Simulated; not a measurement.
Clean, relaxed (010) surface of TiSi₂, space group Cmcm (No. 63) (top face towards +c; atoms held fixed, by place in the list: 1, 2, 3, 4, 5, 6):

```
CELL_PARAMETERS angstrom
3.51705 0.00000 0.00000
0.00000 3.55562 0.00000
0.00000 0.00000 28.38289
ATOMIC_POSITIONS crystal
Si 0.00000 0.25000 0.29948
Si 0.50000 0.75000 0.29974
Ti 0.50000 0.25000 0.36898
Si 0.00000 0.75000 0.38897
Si 0.00000 0.25000 0.44539
Ti 0.50000 0.75000 0.46538
Si 0.50000 0.25000 0.53509
Si 0.00000 0.75000 0.53560
Ti 0.00000 0.25000 0.60438
Si 0.50000 0.75000 0.62815
Si 0.50000 0.25000 0.69037
Ti 0.00000 0.75000 0.69557
```

These are results of DFT PBEsol, scalar-relativistic, plane waves, PAW, not measurements. Cutoff 420 eV; k points 8×8×1 on the computed 12-atom cell (Γ-centred); Gaussian smearing, width 0.10 eV; no spin polarisation. The cell repeats along c with a dipole correction in the vacuum.

B (atom) is adsorbed on the top face, one adsorbate per 12.5 Å², and relaxed from 3 starting sites (fractions of a and b). E_ads counts from the clean slab and the free adsorbate (spin-polarised where it has unpaired electrons); negative means bound. Heights count from the highest slab atom after relaxation. Δφ is the top face's. Δp counts per cell along +c. Bonded neighbours lie within 1.25 times the sum of covalent radii (1.35 for H) and, on that scale, within 12 % of the closest. With the adsorbate the cell is lengthened along c to keep the vacuum.

```json
{"start": "top (Ti) at (0.00, 0.75)", "ends at": "(0.00, 0.75), 1 bonded neighbour (Ti)", "E_ads (eV)": "-2.80", "height (Å)": "2.08", "shortest contact": "B–Ti 2.08 Å", "Δφ (eV)": "+1.41", "Δp (e·Å)": "-0.097"}
{"start": "hollow (Si-Si) at (0.00, 0.25)", "ends at": "(0.00, 0.25), 2 bonded neighbours (Ti)", "E_ads (eV)": "-5.33", "height (Å)": "0.86", "shortest contact": "B–Si 1.96 Å", "Δφ (eV)": "+1.89", "Δp (e·Å)": "-0.131"}
{"start": "bridge (Si-Ti) at (0.25, 0.00)", "ends at": "(0.27, 0.25), 3 bonded neighbours (Si and Ti)", "E_ads (eV)": "-4.81", "height (Å)": "0.95", "shortest contact": "B–Si 1.97 Å", "Δφ (eV)": "+1.80", "Δp (e·Å)": "-0.124"}
```

Among the sites tried, the lowest end comes from the hollow (Si-Si) at (0.00, 0.25) start; other sites may lie lower.

Each end is the local minimum or symmetric point that its start leads to.

The adsorbed runs have no spin polarisation, so weakly bound open-shell ends lie too high.

The reference crystal is a form of TiSi2, which isn't its usual structure.

Wall-clock times, where recorded: PBEsol cell relaxation (6 atoms), 94 s on one thread of Intel Xeon 6975P-C (Granite Rapids); PBEsol single point, 2.8 min on one thread (processor not recorded); PBEsol relaxation (4 runs, 12 to 13 atoms), 4.1 to 14 min each on one thread of Intel Xeon Platinum 8375C (Ice Lake). Launch command of the longest: `dft run input.yaml --threads 1 --pin off --max-ram 2560MiB --backend cpu --events-out ev --progress --plain --runs-dir out`. This isn't a like-for-like benchmark. Some hosts were shared with other jobs. The program was a development build.
